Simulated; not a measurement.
Free-standing chains of the atoms of RbH, named by their start (strip: triangular double chain, ladder: square double chain); atoms and period are relaxed, and energies count from relaxed bulk RbH (Fm-3m, 27.60 Å³/atom, gap on the mesh 2.92 eV).

Computed with DFT PBE, scalar-relativistic, plane waves, PAW.

Cutoff 420 eV; k points 1×1×13 on the computed 2-atom cell (Γ-centred); Gaussian smearing, width 0.05 eV; collinear spin from starting moments 0.5 0 μB.

Start (zigzag chain):

```xyz
2
Lattice="10.2000 0.0000 0.0000 0.0000 9.3000 0.0000 0.0000 0.0000 4.8959" Properties=species:S:1:pos:R:3 pbc="T T T"
Rb    4.4880    4.6500    0.0000
H     5.7120    4.6500    2.4480
```

Question: What does the relaxation give?

Answer: The free energy falls by 64 meV/atom.

| Property | Result |
| --- | --- |
| excess energy (eV per host atom) | 0.352 |
| period (Å) | 5.217 |
| gap on the mesh (eV) | 2.23 |
| highest filled level or Fermi level under vacuum (eV) | 3.21 |
| size of the moment (μB per cell) | 0.00 |

Relaxed structure:
```
CELL_PARAMETERS angstrom
10.20000 0.00000 0.00000
0.00000 9.30000 0.00000
0.00000 0.00000 5.21653
ATOMIC_POSITIONS crystal
Rb 0.50001 0.50000 0.00000
H 0.49999 0.50000 0.50000
```

An odd mesh misses points on the zone edge, so a gap read on it can be too wide.

Each run keeps its start's symmetry and one magnetic start, so lower states can exist.

It took 52 s on 2 threads of Arm Neoverse V1, with other jobs on the host, peak memory 0.58 GiB.